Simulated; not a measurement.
ThSb:

```xyz
2
Lattice="0.0000 3.1590 3.1590 3.1590 0.0000 3.1590 3.1590 3.1590 0.0000" Properties=species:S:1:pos:R:3 pbc="T T T"
Th    0.0000    0.0000    0.0000
Sb    3.1590    3.1590    3.1590
```

| Quantity | Value |
| --- | --- |
| Program | unnamed code |
| Task | relaxation of cell and atoms |
| Functional | r2SCAN |
| Potentials or basis | built-in PAW |
| Cutoff | 500 eV (not typed: the program's choice for these potentials) |
| k mesh | 7 × 7 × 7 |
| Occupations | fermi-dirac, width 0.05 eV |
| Spin | no spin polarisation |

At the start: volume 31.52 Å³/atom.

Q: Where does the relaxation end?

A: It ends after 4 steps and the volume is 32.40 Å³/atom (+2.8 %); space group Fm-3m (No. 225, to 0.05 Å).

Step by step:
```tsv
step	energy change (eV)	largest force (eV/Å)	volume (Å³)
1	0.0000	0.0000	63.05
2	-0.0125	0.0000	64.92
3	-0.0126	0.0000	64.80
4	-0.0129	0.0000	64.80
```

Final structure:
```xyz
2
Lattice="0.0000 3.1880 3.1880 3.1880 0.0000 3.1880 3.1880 3.1880 0.0000" Properties=species:S:1:pos:R:3 pbc="T T T"
Th    0.0000    0.0000    0.0000
Sb    3.1880    3.1880    3.1880
```

Caveat: the magnetic or orbital state may not be the lowest; the plane-wave basis is chosen anew once the cell has moved, so the energies of steps on either side of that aren't comparable; the PAW data sets come from PBE, with cores solved anew for the run's functional, which leaves a small shift of forces and pressure.

Timing: the r2SCAN cell relaxation behind this (2 atoms in its input) took 17 s on 2 threads of Arm Neoverse V1, with a peak memory of 0.56 GiB. The command was `dft run input.yaml --threads 2 --pin off --max-ram 5632MiB --backend cpu --events-out ev --progress --plain --runs-dir out`. The host was shared, and the program was a development build.
